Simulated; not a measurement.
Space group I4/mmm (No. 139). a = 4.114 Å, b = 4.114 Å, c = 12.665 Å, α = 90.00°, β = 90.00°, γ = 90.00°
```tsv
atom	site	symmetry	x	y	z
Sr	4e	4mm	0.0000	0.0000	0.3538
Sn	2a	4/mmm	0.0000	0.0000	0.0000
O	4e	4mm	0.0000	0.0000	0.1642
O	4c	mmm.	0.5000	0.0000	0.0000
```

Equation of state of this Sr$_{2}$SnO$_{4}$ structure (not necessarily the ground state), with shape and atoms relaxed at each volume where symmetry leaves them free. All numbers below come from DFT PBE, scalar-relativistic, plane waves, PAW.

Cutoff 420 eV; k points 8×8×8 on the computed 7-atom cell (Γ-centred); Gaussian smearing, width 0.02 eV; no spin polarisation.

| V (Å³/atom) | E − E(largest V) (meV/atom) | P (GPa) | gap on mesh (eV) |
| --- | --- | --- | --- |
| 13.477 | 52.66 | 18.96 | 3.79 |
| 13.937 | 7.19 | 12.92 | 3.45 |
| 14.396 | -22.36 | 7.85 | 3.15 |
| 14.855 | -38.57 | 3.57 | 2.86 |
| 15.315 | -43.49 | -0.01 | 2.61 |
| 15.774 | -39.03 | -3.03 | 2.37 |
| 16.234 | -26.62 | -5.55 | 2.16 |
| 16.846 | 0.00 | -8.27 | 1.91 |

Question: Fit a third-order Birch–Murnaghan equation, E = E0 + (9V0B0/16)·[(x − 1)³B0' + (x − 1)²(6 − 4x)] with x = (V0/V)^(2/3), to E(V).

Answer: V0 = 15.31 Å³/atom, B0 = 109 GPa, B0' = 4.8.

It was relaxed from a cell as deposited in COD.

Run time: one of the runs behind this, the PBE cell relaxation (7 atoms in its input), needed 69 s of wall time on one thread of Intel Xeon at 2.7 GHz, with a peak memory of 0.51 GiB. Command: `dft run input.yaml --threads 1 --pin off --max-ram 2560MiB --backend cpu --events-out ev --progress --plain --runs-dir out`. The host was shared, and the program was a development build.
